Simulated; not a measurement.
Level of theory: DFT PBE, scalar-relativistic, plane waves, PAW, and for the lanthanide a 4f-in-core norm-conserving potential. All cells share a 690 eV cutoff and Γ-centred k meshes spaced about 0.3 Å⁻¹ or finer (0.25 for metals, 2π included). No spin polarisation.

Temperature and zero-point effects are left out.

Two forms of TbAs were relaxed alike.

A.

```cif
data_structure
_symmetry_space_group_name_H-M 'Cmcm'
_symmetry_Int_Tables_number 63
_cell_length_a 3.9074
_cell_length_b 11.3053
_cell_length_c 4.3602
_cell_angle_alpha 90.000
_cell_angle_beta 90.000
_cell_angle_gamma 90.000
_cell_volume 192.61
loop_
_atom_site_label
_atom_site_type_symbol
_atom_site_symmetry_multiplicity
_atom_site_Wyckoff_symbol
_atom_site_fract_x
_atom_site_fract_y
_atom_site_fract_z
_atom_site_occupancy
Tb1 Tb 4 c 0.00000 0.62702 0.25000 1
As1 As 4 c 0.00000 0.88253 0.25000 1
```

B.

```cif
data_structure
_symmetry_space_group_name_H-M 'Fm-3m'
_symmetry_Int_Tables_number 225
_cell_length_a 5.8438
_cell_length_b 5.8438
_cell_length_c 5.8438
_cell_angle_alpha 90.000
_cell_angle_beta 90.000
_cell_angle_gamma 90.000
_cell_volume 199.57
loop_
_atom_site_label
_atom_site_type_symbol
_atom_site_symmetry_multiplicity
_atom_site_Wyckoff_symbol
_atom_site_fract_x
_atom_site_fract_y
_atom_site_fract_z
_atom_site_occupancy
Tb1 Tb 4 a 0.00000 0.00000 0.00000 1
As1 As 4 b 0.50000 0.00000 0.00000 1
```

Question: Which is lower in energy, and by how much?

Answer: B is lower, by 222 meV/atom. A has space group Cmcm (No. 63), 24.1 Å³/atom and no gap on its mesh; B has the rock salt type, space group Fm-3m (No. 225), 24.9 Å³/atom and no gap. Counting As atoms around Tb (those within 1.25 times the shortest such distance or 1.15 times the sum of covalent radii, 1.27 where that leaves under three; a plus sign parts nearer from farther groups), A has Tb 5+2 and B has Tb 6. The lower one is the more open, so pressure narrows the difference. In A, Tb has 5 As at 2.89–2.93 Å and 2 As at 3.38 Å; As is surrounded by 5 Tb at 2.89–2.93 Å and 2 Tb at 3.38 Å. In B, Tb has 6 As at 2.92 Å; around As lie 6 Tb at 2.92 Å. Both come from trial cells of a structure search. B has the structure into which a cell as deposited in COD relaxes.

The zero gap of Cmcm may come from the functional, which often closes small gaps, or the cell may be a true semimetal. With atoms moved at random, B came back. A had no clear such test and can be a saddle point.

The lanthanide is trivalent by construction, without f bands, f moments or other valences.

Wall times, where recorded: PBE cell relaxation (4 runs, 2 to 4 atoms), 44 s to 3.5 min each on one thread; PBE phonon run, 56 s on 3 threads. They ran on Arm Neoverse V1. Launch command of the longest: `dft run input.yaml --threads 1 --pin off --max-ram 2816MiB --backend cpu --events-out ev --progress --plain --runs-dir out`. Each time covers all that its run computed. The hosts were shared, and the program was a development build.
